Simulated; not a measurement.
CuO:

```
Cu O
1.0
    -2.34185    1.71130    0.00000
     0.85003    0.00000   -5.05787
    -2.34185   -5.13390    0.00000
Cu O
4 4
Direct
  0.24800 0.00060 0.24330
  0.74800 0.00060 0.74330
  0.99800 0.50060 0.49330
  0.49800 0.50060 0.99330
  0.70720 0.75060 0.28410
  0.20720 0.75060 0.78410
  0.78880 0.25060 0.20250
  0.30482 0.24579 0.75612
```

| Item | Value |
| --- | --- |
| Program | unnamed code |
| Task | relaxation of cell and atoms |
| Functional | r2SCAN |
| Dispersion | D3(BJ) |
| Potentials or basis | built-in PAW |
| Cutoff | 500 eV (not typed: the program's choice for these potentials) |
| k mesh | 9 × 5 × 5 |
| Occupations | fermi-dirac, width 0.05 eV |
| Spin | no spin polarisation |

At the start: volume 10.13 Å³/atom.

Problem. Where does the relaxation end?

Solution. It ends after 14 steps and the volume is 10.60 Å³/atom (+4.6 %); space group P4_2/mmc (No. 131, to 0.05 Å).

Step by step:
```csv
step,energy change (eV),largest force (eV/Å),volume (Å³)
1,0.0000,2.5839,81.08
2,-0.1873,1.7877,81.14
3,-0.3870,0.6855,82.24
4,-0.4458,0.1044,83.16
5,-0.4599,0.0337,84.55
6,-0.4622,0.0209,84.19
7,-0.4650,0.0047,84.50
8,-0.4651,0.0059,84.51
9,-0.4651,0.0027,84.52
10,-0.4795,0.0027,84.52
11,-0.4834,0.0011,84.72
12,-0.4843,0.0066,84.85
13,-0.4844,0.0007,84.82
14,-0.4849,0.0007,84.82
```

Final structure:
```
Cu O
1.0
    -2.03280    2.03120   -0.15827
     0.39665    0.00085   -5.10240
    -2.03441   -6.09580   -0.15739
Cu O
4 4
Direct
  0.24999 0.00000 0.25000
  0.75000 0.00000 0.75000
  0.00000 0.50000 0.50000
  0.50001 0.50000 0.00000
  0.75014 0.74972 0.25003
  0.25015 0.74972 0.75004
  0.74985 0.25028 0.24997
  0.24986 0.25028 0.74996
```

Caveat: the plane-wave basis is chosen anew once the cell has moved, so the energies of steps on either side of that aren't comparable; the run has no spin polarisation; pairwise dispersion overbinds metals, which lowers pressure and volume; the PAW data sets come from PBE, with cores solved anew for the run's functional, which leaves a small shift of forces and pressure; the dispersion damping was fitted for another functional or another form of the correction.

Time and hardware: the r2SCAN+D3(BJ) cell relaxation behind this (8 atoms in its input) took 14 min of wall time on 4 threads of Arm Neoverse V1, with a peak memory of 0.95 GiB. The command was `dft run input.yaml --threads 4 --pin off --max-ram 11264MiB --backend cpu --events-out ev --progress --plain --runs-dir out`. The host was shared with other jobs. The program was a development build.
